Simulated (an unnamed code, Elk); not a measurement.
**Code against code: Si2Ni (Fm-3m)**

```
Si Ni
1.0
     0.00000    2.70300    2.70300
     2.70300    0.00000    2.70300
     2.70300    2.70300    0.00000
Si Ni
2 1
Direct
  0.25000 0.25000 0.25000
  0.75000 0.75000 0.75000
  0.00000 0.00000 0.00000
```

Cell and positions are as listed in the database, not relaxed. Both programs use LDA, scalar-relativistic bands, a 8×8×8 mesh for the density and a 12×12×12 mesh for the levels. Elk 11.2.3 with local patches: APW+lo, RKmax 7.5, extra and conduction local orbitals on the fine mesh. The unnamed code: LAPW with a basis error target of 1 meV/atom.

(1) How do the interband spectra along x compare, as means of ε₂ over windows of 3 eV (independent particles; Gaussian lines of σ = 0.15 eV in the unnamed code, Lorentzian lines of half width 0.14 eV in Elk)?

## Answers

(1) 

```json
{"window (eV)": "3 to 6", "Elk": "13.37", "unnamed code": "13.58", "unnamed code/Elk": "1.02"}
{"window (eV)": "6 to 9", "Elk": "5.90", "unnamed code": "5.88", "unnamed code/Elk": "1.00"}
{"window (eV)": "9 to 12", "Elk": "1.96", "unnamed code": "1.89", "unnamed code/Elk": "0.96"}
{"window (eV)": "12 to 15", "Elk": "0.85", "unnamed code": "0.81", "unnamed code/Elk": "0.94"}
{"window (eV)": "15 to 18", "Elk": "0.48", "unnamed code": "0.46", "unnamed code/Elk": "0.95"}
```

Lorentzian tails move some weight between windows, most of all next to a gap or a strong peak.

Known limits: these sums move with the mesh, by several per cent and more for small sheets; Fermi surface not resolved by the mesh.

Wall times with 3 atoms in the input: LDA band structure in the unnamed code, 65 s on one thread, on Arm Neoverse V1. Time covers all that its run computed. The hosts were shared, and the unnamed code was a development build.
